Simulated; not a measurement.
**PbI2 under changes of volume**

One of the cells (41.788 Å³/atom); the others are scaled copies at fixed shape and fractional positions:

```xyz
3
Lattice="4.5550 0.0000 0.0000 -2.2775 3.9447 0.0000 0.0000 0.0000 6.9770" Properties=species:S:1:pos:R:3 pbc="T T T"
Pb    0.0000    0.0000    0.0000
I     2.2775    1.3149    5.1281
I     0.0000    2.6298    1.8489
```

```yaml
Program: an electronic-structure code
Functional: PBEsol
Potentials_or_basis: built-in PAW
Cutoff: "420 eV (not typed: the program's choice for these potentials)"
k_mesh: 7 × 7 × 4
Occupations: fermi-dirac, width 0.05 eV
Spin: no spin polarisation
```

| volume (Å³/atom) | energy over the lowest point (meV/atom) | pressure (GPa) | gap on the mesh (eV) | largest force (eV/Å) |
| --- | --- | --- | --- | --- |
| 39.281 | 15.35 | 2.0 | 2.04 | 0.345 |
| 40.117 | 6.76 | 1.3 | 2.07 | 0.224 |
| 40.953 | 1.77 | 0.6 | 2.10 | 0.112 |
| 41.788 | 0.00 | 0.1 | 2.12 | 0.008 |
| 42.624 | ? | ? | ? | ? |
| 43.460 | 4.77 | -0.9 | 2.15 | 0.176 |
| 44.296 | 10.73 | -1.3 | 2.17 | 0.259 |

**Question.** What does the run at 42.624 Å³/atom give?

**Answer.** Energy over the lowest point 1.11 meV/atom; pressure -0.5 GPa; gap on the mesh 2.14 eV; largest force 0.088 eV/Å.

Worked out: A Birch-Murnaghan fit of order 3 (a polynomial in V^(-2/3)) to the other rows has its minimum at 41.87 Å³/atom with B0 = V·E''(V) = 27 GPa and B' = 4.7 at fixed shape and positions, which overstates the stiffness. It gives 1.10 meV/atom at 42.624 Å³/atom, against the run's 1.11, and -dE/dV = -0.5 GPa, against -0.5. A parabola through the other rows of the gap, of slope 0.887 eV per unit of ln V (its deformation potential) there, gives 2.14 eV, against the run's 2.14.

Energies are extrapolated to zero smearing.

Caveats: odd divisions of the mesh miss points on the zone boundary, where band edges often lie, so the gap on the mesh can be too wide; spin-orbit coupling is left out, which as a rule narrows the gap of such compounds by several tenths of an eV; this functional lacks dispersion, which binds the layers, so the pressure and a relaxed spacing across them are unreliable; the PAW data sets come from PBE, with cores solved anew for the run's functional, which leaves a small shift of forces and pressure.

A mesh can miss the band edges.

Time and hardware: 7 timed runs behind this (PBEsol single point; inputs of 3 atoms) took 3.2 to 4.5 s of wall time each (median 3.4 s), on 2 threads of AMD EPYC 7R43 (Zen 3). Launch command: `dft run input.yaml --threads 2 --pin off --max-ram 5632MiB --backend cpu --events-out ev --progress --plain --runs-dir out`. The hosts were shared, so the times are rough. The program was a development build.
